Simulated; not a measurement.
Crystal: TiPbO3.

```xyz
5
Lattice="3.9690 0.0000 0.0000 0.0000 3.9690 0.0000 0.0000 0.0000 3.9690" Properties=species:S:1:pos:R:3 pbc="T T T"
Pb    0.0000    0.0000    0.0000
Ti    1.9845    1.9845    1.9845
O     0.0000    1.9845    1.9845
O     1.9845    1.9845    0.0000
O     1.9845    0.0000    1.9845
```

Measurements of this composition are mostly on another form, of space group No. 99.

```yaml
Program: an electronic-structure code
Task: single point
Functional: PBE
Potentials_or_basis: built-in PAW
Cutoff: "420 eV (not typed: the program's choice for these potentials)"
k_mesh: 7 × 7 × 7
Occupations: fermi-dirac, width 0.05 eV
Spin: no spin polarisation
```

On this cell: pressure -0.3 GPa; largest force zero by symmetry; band gap on the k mesh 1.84 eV, indirect (least direct gap 1.85 eV).

The same run follows on a disturbed copy (atoms moved at random, drawn with an rms of 0.05 Å):

```
Pb Ti O
1.0
     3.96905    0.00000    0.00000
     0.00000    3.96905    0.00000
     0.00000    0.00000    3.96905
Pb Ti O
1 1 3
Direct
  0.00748 0.99342 0.99525
  0.50395 0.50385 0.51467
  0.99577 0.50593 0.50395
  0.50259 0.49524 0.98980
  0.50440 0.99824 0.50542
```

**Question.** What does the disturbed cell give?

**Answer.** The energy moves by +3.4 meV/atom; pressure 0.6 GPa; largest force 0.422 eV/Å; band gap on the k mesh 1.89 eV, indirect (least direct gap 1.90 eV).

Forces on the atoms (eV/Å):
```
Pb  -0.034  0.052  0.087
Ti   0.110 -0.046 -0.027
O    0.245 -0.079 -0.217
O   -0.148  0.052  0.392
O   -0.173  0.021 -0.234
```

Stress tensor (GPa, compression positive):
```
 0.31 -0.05 -0.10
-0.05  0.27  0.06
-0.10  0.06  1.20
```

Caveats: odd divisions of the mesh miss points on the zone boundary, where band edges often lie, so the gap on the mesh can be too wide; spin-orbit coupling is left out, which as a rule narrows the gap of such compounds by several tenths of an eV.

A k mesh can miss the band edges.

Time and hardware: of two timed runs behind this (PBE single point; inputs of 5 atoms), the shorter needed 2.1 s of wall time and the longer 15 s, on one thread of Intel Xeon at 2.3 GHz. Launch command: `dft run input.yaml --threads 1 --pin off --max-ram 3584MiB --backend cpu --events-out ev --progress --plain --runs-dir out`. The hosts were shared, and the program was a development build.
